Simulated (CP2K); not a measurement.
MnO:

```
CELL_PARAMETERS angstrom
3.14508 0.00000 0.00000
1.57254 2.72372 0.00000
1.57254 0.90791 2.56795
ATOMIC_POSITIONS crystal
Mn 0.00000 0.00000 0.00000
O 0.50000 0.50000 0.50000
```

The cell is a database's computed one.

Base run:

* Program: CP2K 2026.2
* Functional: PBE
* Potentials or basis: POTENTIAL_UZH Mn GTH-PBE-q15, O GTH-PBE-q6; TZVP-MOLOPT-PBE-GTH basis
* Density cutoff: 8163 eV
* k mesh: 10 × 10 × 10
* Occupations: fermi-dirac, width 0.0259 eV
* Spin: collinear spin, ferromagnetic start
* Starting moments: [4.0, 0.0] μB

Its results: pressure 3.1 GPa; site moments Mn +4.83; O +0.03 μB.

**Question.** The run is repeated on the same cell with these changes: functional from PBE to PBEsol; occupations from fermi-dirac, width 0.0259 eV to fermi-dirac, width 0.1 eV. What comes out?

**Answer.** Pressure -4.2 GPa; site moments Mn +4.76; O +0.04 μB.

Caveats: the basis of atomic orbitals isn't converged, which shifts pressures, moduli and gaps; a cell with one magnetic atom can't hold antiferromagnetic order, which such compounds often take; the potentials were made for another functional, which shifts forces and pressure (some runs).

Wall-clock times with 2 atoms in the input: PBEsol band structure, 4.6 min; PBE band structure, 7.8 min. They ran on 2 threads of Arm Neoverse V1. Launch command: `OMP_NUM_THREADS=2 cp2k.psmp -i mno_bands.inp -o mno_bands.out`. The times give a sense of scale, and aren't a controlled comparison. The hosts were shared, so the times are rough.
